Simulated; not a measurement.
Here is a calculation.

The input input.yaml:

```yaml
crystal:
  lattice:
    - [-0.00548, 2.990825, 2.977778]
    - [3.038195, -0.038128, 3.010427]
    - [3.063271, 3.04855, -0.063205]
  atoms:
    - { symbol: Hg, position: [0.0, 0.0, 0.0], spin: -0.25 }
    - { symbol: Se, position: [0.75, 0.75, 0.75] }
hamiltonian:
  xc: lda
  pseudopotentials: { kind: paw, xc_functional: lda, accuracy: standard }
magnetization:
  spin_polarized: true
kpoints:
  mp_grid: { grid: [6, 6, 6] }
scf:
  occupations: { method: fermi_dirac, width: 0.1 }
output:
  forces: true
  stress: true
  eigenvalues: true
  write_density: true
  write_potential: true
  elf: true
  volumetric_format: npy
```

Potentials or basis: JTH PAW LDA.

The run is started by

```console
$ dft run input.yaml --threads 1 --pin off --max-ram 2560MiB --backend cpu --events-out ev --progress --plain --runs-dir out
```

Task: Estimate the largest force.

Result: 0.181 eV/Å.

Task: What does it give for the pressure?

Result: -0.1 GPa.

Task: Predict the band gap on the k mesh.

Result: None (metal or under the smearing width).

Task: What does it give for the net moment?

Result: 0.00 μB per cell.

Stress tensor (GPa, compression positive):
```
-0.21 -0.26  0.44
-0.26 -0.12  1.46
 0.44  1.46 -0.05
```

Caveat: the starting moments weren't kept. The run has no spin-orbit coupling, so splittings on Hg are missing.

The run behind this (2 atoms in its input) took 1.8 min of wall time on one thread of Arm Neoverse V1, with a peak memory of 0.78 GiB. The host was shared, and the program was a development build.
